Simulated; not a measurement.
Clean, relaxed (001) surface of Ge, space group P6_3/mmc (No. 194) (top face towards +c; atoms held fixed, by place in the list: 1, 2, 3, 4):

```yaml
crystal:
  lattice:
    - [3.99697, 0.00000, 0.00000]
    - [-1.99848, 3.46148, 0.00000]
    - [0.00000, 0.00000, 27.72453]
  atoms:
    - { symbol: Ge, position: [0.33333, 0.66667, 0.30659] }
    - { symbol: Ge, position: [0.66667, 0.33333, 0.33652] }
    - { symbol: Ge, position: [0.66667, 0.33333, 0.42555] }
    - { symbol: Ge, position: [0.33333, 0.66667, 0.45549] }
    - { symbol: Ge, position: [0.33333, 0.66667, 0.54394] }
    - { symbol: Ge, position: [0.66667, 0.33333, 0.57459] }
    - { symbol: Ge, position: [0.66667, 0.33333, 0.66475] }
    - { symbol: Ge, position: [0.33333, 0.66667, 0.69369] }
```

All numbers below come from DFT PBEsol, scalar-relativistic, plane waves, PAW. Plane waves to 420 eV, a k mesh through Γ of 9×9×1 on the computed 8-atom cell and Gaussian smearing (0.10 eV); no spin polarisation. A dipole correction removes the field between periodic images along c.

Cu (atom) is put at the hollow (Ge-Ge) at (0.00, 0.00) site, one adsorbate per 13.8 Å², and relaxed. The adsorption energy is E(slab + adsorbate) − E(slab) − E(free adsorbate, spin-polarised where open-shell). Heights count from the highest slab atom after relaxation. Bonded neighbours lie within 1.25 times the sum of covalent radii (1.35 for H) and, on that scale, within 12 % of the closest. With the adsorbate the cell is lengthened along c to keep the vacuum.

**Question.** How strongly does it bind, and where does its anchoring atom end?

**Answer.** -4.37 eV; at (0.00, 0.00), 6 bonded neighbours (Ge), largest slab move 0.8 Å.

**Question.** How high does its anchoring atom sit over the highest slab atom, and what is the shortest contact with the surface?

**Answer.** -0.81 Å; Cu–Ge 2.43 Å.

**Question.** The clean face has a work function of 4.69 eV. How does the adsorbate change it?

**Answer.** By -0.42 eV.

Each end is the local minimum or symmetric point that its start leads to. This isn't the usual crystal structure of Ge.

The adsorbed runs have no spin polarisation, so weakly bound open-shell ends lie too high.

Wall time of the runs, where recorded: PBEsol cell relaxation (4 atoms), 32 s on 2 threads; PBEsol single point, 54 s on one thread; PBEsol relaxation (3 runs, 8 to 9 atoms), 54 s to 4.9 min each on 2 threads. They ran on Arm Neoverse V2 or Intel Xeon Platinum 8259CL (Skylake/Cascade Lake), where recorded. Launch command of the longest: `dft run input.yaml --threads 2 --pin off --max-ram 5120MiB --backend cpu --events-out ev --progress --plain --runs-dir out`. Each time covers all that its run computed. Some hosts were shared with other jobs. The program was a development build.
